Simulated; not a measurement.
## What is wrong with this input? (Hf2S)

The input below was meant for crystalline Hf2S, with PBE, plane waves and PAW.

```yaml
crystal:
  lattice:
    - [3.3742737662, 0.0, 0.0]
    - [-1.6871368831, 2.9222068008, 0.0]
    - [0.0, 0.0, 11.71740703]
  atoms:
    - { symbol: Hf, position: [1.6871, 0.9741, 10.5435] }
    - { symbol: Hf, position: [0.0, 1.9481, 4.6848] }
    - { symbol: Hf, position: [1.6871, 0.9741, 7.0327] }
    - { symbol: Hf, position: [0.0, 1.9481, 1.1739] }
    - { symbol: S, position: [0.0, 0.0, 8.7881] }
    - { symbol: S, position: [0.0, 0.0, 2.9294] }
basis:
  ecutwfc: 420
kpoints:
  mp_grid: { grid: [6, 6, 2] }
hamiltonian:
  xc: pbe
scf:
  occupations: { method: gaussian, width: 0.1 }
  max_iter: 65
output:
  forces: true
  stress: true
  eigenvalues: true
```

Command:

```bash
dft run input.yaml --threads 1 --pin off --max-ram 2560MiB --backend cpu --events-out ev --progress --plain --runs-dir out
```

The program printed (HF is the Harris–Foulkes energy, dr2 the density residual in eV):

```text
Pseudopotential: Hf, paw, valence charge 26, recommended cutoff 420 eV (normal)
Pseudopotential: S, paw, valence charge 6, recommended cutoff 420 eV (normal)
Crystal: 6 atoms, lattice volume = 115.537 Å³
Basis set: ecut = 420 eV, 2271 PW (Γ), exchange–correlation on 48×48×160 points (8 copies of the dense FFT grid, shifted against one another)
Bands: 70, of which v1, the nominal top of the filled ones, is band 58 counted from 1 (57 counted from 0)
Symmetry: 1 space group operations
Space group: P1 (ITA 1), of the structure as read, at distance tolerance 4.9e-5 Å
k-points: 40 of 72 (time reversal used)
Initial density: superposition of atomic densities, corrected by the library's trained network
SCF iter   1: HF=-77216.864173 eV  Δρ=3.94e0  dr2=7.36e4
SCF iter   2: HF=-145752.853386 eV  Δρ=5.27e0  dr2=1.29e5
SCF iter   3: HF=-107592.644229 eV  Δρ=4.22e0  dr2=1.16e5
SCF iter   4: HF=-77939.289986 eV  Δρ=3.16e0  dr2=5.25e4
   ...
SCF iter  28: HF=-64611.233137 eV  Δρ=1.04e-5  dr2=1.35e-6
SCF iter  29: HF=-64611.233137 eV  Δρ=6.37e-6  dr2=3.02e-7
SCF iter  30: F=-64611.233137 eV  HF=-64611.233137 eV  Δρ=2.43e-6  dr2=2.46e-8
SCF 1 converged in 30 iterations: F = -64611.233137 eV  dr2 = 2.46e-8
SCF converged after 30 iterations
Free energy (F): -64611.233137 eV
E sigma→0 (E₀):  -64611.219705 eV
Entropy (-TS):   -0.026864 eV (-4.477 meV/atom)
Fermi energy:    17.222681 eV
--- Forces (eV/Å), atoms counted from 1 ---
  atom   1  Hf    -7.26906552     0.49709724   -12.81596385
  atom   2  Hf    23.91577444   -28.67868643  -213.77696069
  atom   3  Hf   -39.54715388    -2.06364258    26.67498989
  atom   4  Hf     7.44788726    -0.47386071    14.70806845
  atom   5  S    -16.06916985    28.07870379   206.88274200
  atom   6  S     31.52175777     2.64038434   -21.67249665
--- Stress (GPa, compression-positive) ---
       69.723323      -0.752367     -49.389919
       -0.752366      -0.217528      40.991105
      -49.389914      40.991107     550.792463
  P = ⅓ Tr σ = 206.7661 GPa (2067.661 kbar)
```

Task: The run converged, but its numbers aren't those of the intended crystal and state. Why?

Result: The fault is Cartesian positions typed as fractional ones. The positions, taken modulo the cell, no longer form the crystal. The cure is fractional positions.

Mended input, as a difference (which also takes the mesh and iteration limit of the reference run):

```diff
 crystal:
   atoms:
-    - { symbol: Hf, position: [1.6871, 0.9741, 10.5435] }
-    - { symbol: Hf, position: [0.0, 1.9481, 4.6848] }
-    - { symbol: Hf, position: [1.6871, 0.9741, 7.0327] }
-    - { symbol: Hf, position: [0.0, 1.9481, 1.1739] }
-    - { symbol: S, position: [0.0, 0.0, 8.7881] }
-    - { symbol: S, position: [0.0, 0.0, 2.9294] }
+    - { symbol: Hf, position: [0.66666667, 0.33333333, 0.89981164] }
+    - { symbol: Hf, position: [0.33333333, 0.66666667, 0.39981164] }
+    - { symbol: Hf, position: [0.66666667, 0.33333333, 0.60018836] }
+    - { symbol: Hf, position: [0.33333333, 0.66666667, 0.10018836] }
+    - { symbol: S, position: [0.0, 0.0, 0.75] }
+    - { symbol: S, position: [0.0, 0.0, 0.25] }
 kpoints:
-  mp_grid: { grid: [6, 6, 2] }
+  mp_grid: { grid: [12, 12, 4] }
 scf:
-  max_iter: 65
```

With the mended input the run converges and gives a pressure of 2.19 GPa, a largest force of 0.086 eV/Å, no gap. The faulty run's energy lay 14.08 eV per atom higher.

The mended run took 31 s on 1 thread of Intel(R) Xeon(R) Platinum 8259CL CPU @ 2.50GHz (Skylake/Cascade Lake), with other jobs on the host, peak memory 0.63 GiB.